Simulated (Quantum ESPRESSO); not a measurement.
## CaS (Oldhamite) in Quantum ESPRESSO: the effect of functional

Crystal: CaS (Oldhamite).

```
Ca S
1.0
     0.00000    2.84300    2.84300
     2.84300    0.00000    2.84300
     2.84300    2.84300    0.00000
Ca S
1 1
Direct
  0.00000 0.00000 0.00000
  0.50000 0.50000 0.50000
```

Alike in all runs:

| Property | Result |
| --- | --- |
| Program | Quantum ESPRESSO 7.5 |
| Task | dielectric tensor |
| Cutoff | 612 eV |
| Density cutoff | 4898 eV |
| k mesh | 6 × 6 × 6, shifted |
| Occupations | fermi-dirac, width 0.05 eV |
| Spin | no spin polarisation |

```csv
functional,potentials or basis,pressure (GPa),dielectric constant (mean)
LDA,GBRV 1.5 LDA,-3.9,5.22
PBEsol,GBRV 1.5 PBEsol,-1.7,5.13
WC,GBRV 1.5 PBE,-1.6,5.13
BLYP,GBRV 1.5 PBE,?,?
AM05,GBRV 1.5 PBE,-0.9,5.10
```

Q: What does the run with functional BLYP give?

A: Pressure 3.1 GPa; dielectric constant 4.91 mean.

Caveats: the potentials were made for another functional, which shifts forces and pressure (some runs); the cell is more than 3 GPa from zero pressure, which shifts response properties (some runs).

Runs at the PBE level aren't shown here.

Time and hardware: 5 timed runs behind this (inputs of 2 atoms) took 80 to 95 s of wall time each (median 86 s), on one thread of Intel Xeon 6975P-C (Granite Rapids). The hosts were shared with other jobs, which can slow a run.
